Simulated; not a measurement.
NiS (Millerite):

```xyz
6
Lattice="4.8095 2.7768 1.0500 -4.8095 2.7768 1.0500 0.0000 -5.5535 1.0500" Properties=species:S:1:pos:R:3 pbc="T T T"
Ni    1.2670    0.7315    0.2772
Ni    0.0000   -1.4630    0.2772
Ni   -1.2670    0.7315    0.2772
S    -1.6218   -0.9363    1.9416
S     0.0000    1.8727    1.9416
S     1.6218   -0.9363    1.9416
```

| Property | Result |
| --- | --- |
| Program | unnamed code |
| Task | relaxation of cell and atoms |
| Functional | PBEsol |
| Dispersion | D4 |
| Potentials or basis | built-in PAW |
| Cutoff | 420 eV (not typed: the program's choice for these potentials) |
| k mesh | 9 × 9 × 9 |
| Occupations | fermi-dirac, width 0.05 eV |
| Spin | collinear spin, ferromagnetic start |
| Starting moments | [1.0, 1.0, 1.0, 0.0, 0.0, 0.0] μB |

At the start: volume 14.02 Å³/atom.

Question: How do energy, volume and symmetry change on relaxing?

Answer: It ends after 6 steps and the volume is 12.95 Å³/atom (-7.6 %); space group R3m (No. 160, to 0.05 Å); moment 0.00 μB per cell.

Step by step:
```tsv
step	energy change (eV)	largest force (eV/Å)	volume (Å³)
1	0.0000	0.1692	84.13
2	-0.1748	0.0981	80.52
3	-0.2218	0.0322	77.24
4	-0.2231	0.0085	77.50
5	-0.2233	0.0009	77.71
6	-0.2219	0.0008	77.71
```

Final structure:
```
Ni S
1.0
     4.67730    2.70044    1.02541
    -4.67730    2.70044    1.02541
     0.00000   -5.40088    1.02541
Ni S
3 3
Direct
  0.26909 0.00349 0.00349
  0.00349 0.00349 0.26909
  0.00349 0.26909 0.00349
  0.38734 0.72489 0.72489
  0.72489 0.72489 0.38734
  0.72489 0.38734 0.72489
```

Caveat: the plane-wave basis is chosen anew once the cell has moved, so the energies of steps on either side of that aren't comparable; pairwise dispersion overbinds metals, which lowers pressure and volume; the PAW data sets come from PBE, with cores solved anew for the run's functional, which leaves a small shift of forces and pressure; the starting moments weren't kept.

Cost: the PBEsol+D4 cell relaxation behind this (6 atoms in its input) took 2.8 min of wall time on 2 threads of Intel Xeon Platinum 8488C (Sapphire Rapids), with a peak memory of 0.78 GiB. Command: `dft run input.yaml --threads 2 --pin off --max-ram 5632MiB --backend cpu --events-out ev --progress --plain --runs-dir out`. The host was shared with other jobs. The program was a development build.
